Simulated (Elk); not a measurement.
## BeS under changes of volume

One of the cells (14.261 Å³/atom); the others are scaled copies at fixed shape and fractional positions:

```xyz
2
Lattice="0.0000 2.4250 2.4250 2.4250 0.0000 2.4250 2.4250 2.4250 0.0000" Properties=species:S:1:pos:R:3 pbc="T T T"
S     3.6375    3.6375    3.6375
Be    0.0000    0.0000    0.0000
```

* Program: Elk 11.2.3 (patched build)
* Functional: PBEsol
* Potentials or basis: APW+lo converged
* rgkmax: 10
* k mesh: 9 × 9 × 9
* Occupations: fermi-dirac, width 0.05 eV
* Spin: no spin polarisation

```csv
volume (Å³/atom),energy over the lowest point (meV/atom),gap on the mesh (eV)
13.405,?,?
13.690,4.65,2.93
13.975,0.48,2.98
14.261,0.00,3.02
14.546,2.89,3.06
14.831,8.83,3.10
15.116,17.55,3.14
```

Task: What does the run at 13.405 Å³/atom give?

Result: Energy over the lowest point 12.91 meV/atom; gap on the mesh 2.88 eV.

Worked out: A Birch-Murnaghan fit of order 3 (a polynomial in V^(-2/3)) to the other rows has its minimum at 14.16 Å³/atom with B0 = V·E''(V) = 97 GPa and B' = 3.7. It gives 12.88 meV/atom at 13.405 Å³/atom, against the run's 12.91. A straight line through the other rows of the gap, of slope 2.09 eV per unit of ln V, extrapolates to 2.89 eV, against the run's 2.88.

Energies are extrapolated to zero smearing.

Caveats: an odd mesh through Γ misses points on the zone boundary, where band edges often lie; some core charge leaks from the spheres.

Time and hardware: 7 timed runs behind this (PBEsol equation of state; inputs of 2 atoms) took 2.7 to 3.2 min of wall time each (median 2.9 min), on 2 threads of Arm Neoverse V2. Launch command: `OMP_NUM_THREADS=2 elk`. The hosts were shared with other jobs.
